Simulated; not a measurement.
## How far is PAW off for Gd2SeO2?

```
Gd Se O
1.0
     3.87300    0.00000    0.00000
    -1.93650    3.35412    0.00000
     0.00000    0.00000    6.85400
Gd Se O
2 1 2
Direct
  0.33333 0.66667 0.29000
  0.66667 0.33333 0.71000
  0.00000 0.00000 0.00000
  0.33333 0.66667 0.62000
  0.66667 0.33333 0.38000
```

Atoms are numbered in the order listed.

The cell is COD entry 2310835, as deposited and not checked against the literature; nothing was relaxed.

Semilocal functionals without a Hubbard term describe localised f shells poorly; where the shell is localised, the real material differs.

The magnetic state is the one reached from the start moments; no search over orders was made, so it needn't be the ground state.

Spin–orbit coupling is left out, though it moves levels of the heavy atoms by tenths of an eV or more.

Levels of theory: DFT, PBE, PAW with the program's default frozen-core files, scalar-relativistic; DFT, PBE, all-electron PAW with datasets made for the crystal, scalar-relativistic; DFT, PBE, all-electron LAPW, scalar-relativistic.

For PAW: a Γ-centred 10×10×5 k mesh, Fermi–Dirac smearing of 0.05 eV, cutoff 420 eV, spin-polarised from start moments Gd1 7, Gd2 7 μB. The crystal-made all-electron datasets (AE datasets) take a cutoff of 360 eV at this cell. LAPW targets a basis error of 0.5 meV/atom. The runs share mesh, smearing and spin set-up. Plane-wave (PAW) pressures include the program's estimate of the Pulay term.

Stress and pressure are positive in compression.

Levels count from the top of the valence band.

```csv
quantity,PAW,AE datasets,LAPW
pressure (GPa),3.19,3.19,3.19
stress xx (GPa),2.94,2.94,2.94
stress zz (GPa),3.69,3.69,3.70
"force on Gd1, z (eV/Å)",-0.097,-0.100,-0.100
"force on O4, z (eV/Å)",0.449,0.449,0.449
band gap (eV),1.374,1.376,1.376
moment of the cell (μB),14.000,14.000,14.000
highest filled spin-up level at Γ (eV),-0.129,-0.129,-0.129
lowest empty spin-up level at Γ (eV),2.426,2.425,2.425
highest filled spin-up level at L (eV),-1.166,-1.166,-1.166
lowest empty spin-up level at L (eV),3.412,3.412,3.412
highest filled spin-up level at A (eV),0.000,0.000,0.000
lowest empty spin-up level at A (eV),3.080,3.083,3.083
```

PAW's pressure differs from the LAPW value by about 0.01 GPa or less.

Time and hardware: 3 timed runs behind this (inputs of 5 atoms) took 29 s to 2.1 min of wall time each, on 2 threads (processor not recorded). The program was a development build.
